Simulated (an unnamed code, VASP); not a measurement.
**NaCl: VASP beside the unnamed code**

```xyz
2
Lattice="0.0000 2.8100 2.8100 2.8100 0.0000 2.8100 2.8100 2.8100 0.0000" Properties=species:S:1:pos:R:3 pbc="T T T"
Na    0.0000    0.0000    0.0000
Cl    2.8100    2.8100    2.8100
```

Alike in both runs: task relaxation of cell and atoms; functional r2SCAN; k mesh 6 × 6 × 6; no spin polarisation.

|  | VASP | unnamed code |
| --- | --- | --- |
| version | VASP 6.6.1 | unnamed code |
| potentials or method | VASP PAW PBE potentials, release 64 (Na_pv, Cl) | plane waves, PAW |
| plane-wave cutoff (eV) | 600 | 500 |
| occupations | gaussian, width 0.01 eV | fixed |
| valence electrons in the cell | 14 | 16 |

```tsv
	VASP	unnamed code	unnamed code less VASP
relaxed volume (Å³/atom)	21.85	22.05	+0.199
relaxed cell length with the largest relative difference (Å)	3.953	3.965	+0.0119
```

The two sets of potentials don't hold the same shells in valence.

Caveats: the PAW data sets were made with another functional, which shifts forces and pressure a little (VASP). r2SCAN opens gaps a little over a GGA but as a rule still falls short of measured ones.
